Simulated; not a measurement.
# ZrSi2: other elements on the same sites

Aim: put other elements on the sites of ZrSi2 (Zr → Hf; Si → Ge, Zr → Hf), relax each crystal within the symmetry of the start, and see how size, gap and stability follow.

Computed with an electronic-structure code (DFT PBEsol, scalar-relativistic, plane waves, PAW, unless a step's input says otherwise).

1 further run of the same task is left out (set aside as unsound or not needed).

### 1 The system as given

Symmetry: Cmcm, No. 63, orthorhombic system. The conventional cell has a = 3.674 Å, b = 14.566 Å, c = 3.657 Å, α = 90.00°, β = 90.00°, γ = 90.00°. Zr (site symmetry m2m) is surrounded by 10 Si at 2.70 to 2.95 Å. Around Si (site symmetry m2m) lie 2 Si at 2.41 Å and 6 Zr at 2.70 to 2.95 Å. Around Si (site symmetry m2m) lie 4 Si at 2.59 Å and 4 Zr at 2.80 Å.

Structure file:

```
Zr Si
1.0
     1.83713   -7.28295    0.00000
     1.83713    7.28295    0.00000
     0.00000    0.00000    3.65677
Zr Si
2 4
Direct
  0.89528 0.10472 0.75000
  0.10472 0.89528 0.25000
  0.55396 0.44604 0.75000
  0.44604 0.55396 0.25000
  0.25023 0.74977 0.75000
  0.74977 0.25023 0.25000
```

This cell was relaxed beforehand with the same method: volume 16.31 Å³/atom, gap on the mesh none (metal).

### 2 The substitution Zr → Hf

The start of HfSi2: fractional positions of relaxed ZrSi2, cell scaled by 1.000, a guess from tabulated radii.

### 3 Quick check of gap, pressure and forces (HfSi2)

input.yaml reads:

```yaml
crystal:
  lattice:
    - [1.8371292758, -7.2829450158, 0.0]
    - [1.8371292758, 7.2829450158, 0.0]
    - [0.0, 0.0, 3.656765576]
  atoms:
    - { symbol: Hf, position: [0.8952826021, 0.1047173979, 0.75] }
    - { symbol: Hf, position: [0.1047173979, 0.8952826021, 0.25] }
    - { symbol: Si, position: [0.5539585034, 0.4460414966, 0.75] }
    - { symbol: Si, position: [0.4460414966, 0.5539585034, 0.25] }
    - { symbol: Si, position: [0.2502317899, 0.7497682101, 0.75] }
    - { symbol: Si, position: [0.7497682101, 0.2502317899, 0.25] }
basis:
  ecutwfc: 420
kpoints:
  mp_grid: { grid: [6, 6, 6] }
hamiltonian:
  xc: pbesol
scf:
  occupations: { method: gaussian, width: 0.1 }
output:
  forces: true
  stress: true
  eigenvalues: true
```

Run with:

```sh
dft run input.yaml --threads 1 --pin off --max-ram 2560MiB --backend cpu --events-out ev --progress --plain --runs-dir out
```

Standard output, cut to the lines that bear on the results:

```text
Warning: RAYON_NUM_THREADS=1 ignored (pool sized by the plan → 1); use --threads N
[...]
Pseudopotentials: kind: paw
Pseudopotential: Hf, paw, valence charge 26, recommended cutoff 420 eV (normal), Hf.paw
Pseudopotential: Si, paw, valence charge 4, recommended cutoff 420 eV (normal), Si.paw
Functional definition: PBEsol
[...]
Crystal: 6 atoms, lattice volume = 97.853 Å³
Basis set: ecut = 420 eV, 1923 PW (Γ), FFT grids on a1+a2, a2, a3, exchange–correlation on 50×108×50 points (8 copies of the dense FFT grid, shifted against one another)
Bands: 41, of which v1, the nominal top of the filled ones, is band 34 counted from 1 (33 counted from 0)
Symmetry: 8 space group operations
[...]
SCF converged after 8 iterations
Free energy (F): -33685.965739 eV
[...]
E sigma→0 (E₀):  -33685.961683 eV
Entropy (-TS):   -0.008112 eV (-1.352 meV/atom)
Fermi energy:    15.485926 eV
[...]
--- Forces (eV/Å), atoms counted from 1 ---
  atom   1  Hf     0.00000000     0.05925462     0.00000000
  atom   2  Hf     0.00000000    -0.05925462     0.00000000
  atom   3  Si     0.00000000    -0.08208081     0.00000000
  atom   4  Si     0.00000000     0.08208081     0.00000000
  atom   5  Si     0.00000000     0.04267908     0.00000000
  atom   6  Si     0.00000000    -0.04267908     0.00000000
[...]
--- Stress (GPa, compression-positive) ---
       -2.440024       0.000000       0.000000
        0.000000      -4.041489       0.000000
        0.000000       0.000000      -3.478415
  P = ⅓ Tr σ = -3.3200 GPa (-33.200 kbar)
--- Band table (eV; the first three rows and the last of 52) ---
[...]
```

It took 6.2 s on 1 thread of Intel Xeon 6975P-C (Granite Rapids), shared host; peak memory 0.51 GiB.

The probe gives pressure -3.3 GPa, largest force 0.08 eV/Å, gap on this mesh none (metal). By this gap the next run takes a mesh of 10×10×10.

[end of part 1 of 4]
